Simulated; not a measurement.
Runs of the program on Si. Symmetry: I4/mmm, No. 139, tetragonal system. The conventional cell has a = 3.254 Å, b = 3.254 Å, c = 2.641 Å, α = 90.00°, β = 90.00°, γ = 90.00°. Si (site symmetry 4/mmm) has 10 Si at 2.64 to 2.65 Å as nearest neighbours. This isn't the form of Si at room conditions, which is diamond.

```tsv
task	level	cell	k mesh	cutoff (eV)	points for each segment of the path	mesh quality	gap on the mesh (eV)	pressure (GPa)	relaxed volume (Å³/atom)
relaxation of cell and atoms	B3LYP	relaxed	7 × 7 × 7	420	-	coarse	none	-	15.45
single point	r2SCANh	as given	7 × 7 × 7	500	-	coarse	none	-	-
relaxation of cell and atoms	BLYP+D4	relaxed	13 × 13 × 13	420	-	not flagged	none	0.0	14.40
relaxation of cell and atoms	PBEsol+D3(BJ)	relaxed	13 × 13 × 13	420	-	not flagged	none	0.0	13.54
band structure	HSE03	as given	7 × 7 × 7	420	4	coarse	none	-	-
single point	r2SCAN0	as given	7 × 7 × 7	500	-	coarse	none	-	-
relaxation of cell and atoms	BLYP+D3(BJ)	relaxed	13 × 13 × 13	420	-	not flagged	none	0.0	(b)
relaxation of cell and atoms	PBEsol	relaxed	13 × 13 × 13	420	-	not flagged	none	0.0	(a)
```

Alike in all rows: potentials or basis built-in PAW; no spin polarisation; smearing fermi-dirac 0.05 eV.

Q: Estimate the missing entries.

A: (a) 14.13; (b) 14.11.

Caveats: some runs use coarse meshes; the PAW data sets come from PBE, with cores solved anew for the run's functional, which leaves a small shift of forces and pressure; the plane-wave basis is chosen anew once the cell has moved, so the energies of steps on either side of that aren't comparable (some runs); the potentials were made for another functional, which shifts forces and pressure (some runs); pairwise dispersion overbinds metals, which lowers pressure and volume (some runs).

A k mesh can miss the band edges.

A gap of «none» marks a metal or a gap under the smearing width.

Not every run made on this cell is shown here.

Time and hardware: 8 timed runs behind this took 5.2 to 59 s of wall time each (median 19 s), on 2 threads of various AMD EPYC and Arm Neoverse processors, plus one NVIDIA H100 GPU for 4 of the runs. For example: PBEsol cell relaxation, 5.2 s on 2 threads; BLYP+D3(BJ) cell relaxation, 9.3 s on 2 threads; HSE03 band structure, 34 s on one NVIDIA H100 GPU, with 2 threads; B3LYP cell relaxation, 59 s on one NVIDIA H100 GPU, with 2 threads. This isn't a like-for-like benchmark. The hosts were shared, so the times are rough. The program was a development build.
